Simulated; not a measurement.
Sc3InC:

```
CELL_PARAMETERS angstrom
4.55062 0.00000 0.00000
0.00000 4.55062 0.00000
0.00000 0.00000 4.55062
ATOMIC_POSITIONS crystal
In 0.00000 0.00000 0.00000
Sc 0.50000 0.50000 0.00000
Sc 0.00000 0.50000 0.50000
Sc 0.50000 0.00000 0.50000
C 0.50000 0.50000 0.50000
```

The cell comes from a database or a generator and needn't be the stable form of this composition.

- Program: an electronic-structure code
- Task: single point
- Functional: PBE
- Potentials or basis: built-in PAW
- Cutoff: 420 eV (not typed: the program's choice for these potentials)
- k mesh: 6 × 6 × 6
- Occupations: fermi-dirac, width 0.05 eV
- Spin: no spin polarisation

On this cell: pressure 0.2 GPa; largest force zero by symmetry; band gap on the k mesh none (metal or under the smearing width).

The same run follows on a disturbed copy (atoms moved at random, drawn with an rms of 0.05 Å):

```xyz
5
Lattice="4.5506 0.0000 0.0000 0.0000 4.5506 0.0000 0.0000 0.0000 4.5506" Properties=species:S:1:pos:R:3 pbc="T T T"
In    0.0122   -0.0102    0.0260
Sc    2.2520    2.2516   -0.0548
Sc    0.0137    2.3402    2.2591
Sc    2.2892   -0.0293    2.2337
C     2.2096    2.2497    2.2846
```

Question: What does the disturbed cell give?

Answer: The energy (extrapolated to zero smearing) moves by +13.2 meV/atom; pressure 0.4 GPa; largest force 0.663 eV/Å; band gap on the k mesh none (metal or under the smearing width).

Forces on the atoms (eV/Å):
```
In  -0.126  0.070 -0.224
Sc   0.100  0.001  0.430
Sc  -0.409 -0.522 -0.010
Sc  -0.122  0.314  0.137
C    0.556  0.137 -0.334
```

Stress tensor (GPa, compression positive):
```
 0.65 -0.03  0.07
-0.03  0.15 -0.11
 0.07 -0.11  0.50
```

Time and hardware: of two timed runs behind this (PBE single point; inputs of 5 atoms), the shorter took 2.9 s of wall time and the longer 17 s, on 2 threads of Intel Xeon at 2.7 GHz. Launch command: `dft run input.yaml --threads 2 --pin off --max-ram 5120MiB --backend cpu --events-out ev --progress --plain --runs-dir out`. The hosts were shared with other jobs. The program was a development build.
